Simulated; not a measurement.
## LiCaAlF6: a ladder of calculations

Cell of run 1: a COD entry, taken as it stands.

Space group P-31c (No. 163); a = 4.9960, c = 9.6360 Å, γ = 120.00°.

| site | Wyckoff | site symmetry | x | y | z |
| --- | --- | --- | --- | --- | --- |
| Li | 2c | 3.2 | 0.3333 | 0.6667 | 0.2500 |
| Ca | 2b | -3.. | 0.0000 | 0.0000 | 0.0000 |
| Al | 2d | 3.2 | 0.6667 | 0.3333 | 0.2500 |
| F | 12i | 1 | 0.3755 | 0.0319 | 0.1438 |

One atom of each set is listed.

Relaxed positions (PBE, cell held):

Li (0.3333, 0.6667, 0.2500)
Ca (0.0000, 0.0000, 0.0000)
Al (0.6667, 0.3333, 0.2500)
F (0.3749, 0.0268, 0.1422)

All runs are DFT with the program (plane waves and PAW, scalar-relativistic unless spin–orbit coupling is named, Γ-centred meshes, Fermi–Dirac smearing where given) in this cell.

Run 1: PBE, atoms as given; 420 eV, 5×5×2 k-points, smearing 0.02 eV.
Run 2: PBE, atoms relaxed; 420 eV, 5×5×2 k-points, smearing 0.02 eV.
Run 3: r2SCAN, at the relaxed atoms; 500 eV, 5×5×2 k-points, smearing 0.02 eV.

```json
{"run": "1", "Ca V_zz (η)": "-1.20 (0.00)", "Al V_zz (η)": "0.11 (0.00)", "F V_zz (η)": "6.10 (0.51)"}
{"run": "2", "Ca V_zz (η)": "-0.97 (0.00)", "Al V_zz (η)": "0.075 (0.00)", "F V_zz (η)": "6.31 (0.47)"}
{"run": "3", "Ca V_zz (η)": "?", "Al V_zz (η)": "?", "F V_zz (η)": "?"}
```

V_zz in 10²¹ V/m²; 3 of the 4 sets of like atoms are followed.

Task: Estimate the row of run 3.

Result: Ca: -0.99 (0.00); Al: 0.071 (0.00); F: 6.17 (0.44). It lies nearest to run 2, from whose tensors on these sites it differs by 0.23 at most (largest principal value of the difference, on F). Taken one at a time, the positions of the atoms (as given or relaxed) move the tensors on these sites by up to 0.27 (largest principal value of the change, on F), the functional (r2SCAN with its higher cutoff) by 0.23 (F).

With these PAW files V_zz is typically within 2 to 3 % of all-electron values, but misses above 10 % occur on Al. In run 1 the atoms aren't at the calculated equilibrium (largest force 0.42 eV/Å).

Timing: 3 timed runs behind this (inputs of 18 atoms) took 14 to 28 s of wall time each, on one thread of Arm Neoverse V2. Launch command: `dft run input.yaml --threads 1 --pin off --max-ram 2560MiB --backend cpu --events-out ev --progress --plain --runs-dir out`. The hosts were shared with other jobs. The program was a development build.
